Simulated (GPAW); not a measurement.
Crystal: MnAu.

```
Au Mn
1.0
     3.20776    0.00000    0.00000
     0.00000    3.20776    0.00000
     0.00000    0.00000    3.20776
Au Mn
1 1
Direct
  0.00000 0.00000 0.00000
  0.50000 0.50000 0.50000
```

The cell comes from a database or a generator and needn't be the stable form of this composition.

Base run:

```yaml
Program: GPAW 26.7.0
Functional: PBEsol
Potentials_or_basis: PAW data sets generated in the run's folder for this functional
Cutoff: 600 eV
Basis: pw
k_mesh: 8 × 8 × 8
Occupations: fermi-dirac, width 0.05 eV
Spin: collinear spin, ferromagnetic start
Starting_moments: "[0.0, 4.0] μB"
Hubbard_terms: Au d U = 4 eV
```

Its results: pressure -4.5 GPa; net moment 4.07 μB per cell; site moments Au +0.05; Mn +3.79 μB.

Task: The run is repeated on the same cell with these changes: hubbard terms from Au d U = 4 eV to none. What comes out?

Result: Pressure -5.2 GPa; net moment 4.03 μB per cell; site moments Au +0.06; Mn +3.75 μB.

Caveats: with these Cu and Au data sets, volumes or pressures lay over 1.5 % or 2 GPa off other programs in two to four cells of ten; the U is typed as a test and isn't derived for this compound (some runs).

Not every run made on this cell is shown here.

Wall-clock times with 2 atoms in the input: PBEsol+U band structure, 72 s; PBEsol band structure, 74 s. They ran on one thread of Arm Neoverse V2. Each time covers all that its run computed. The hosts were shared with other jobs, which can slow a run.
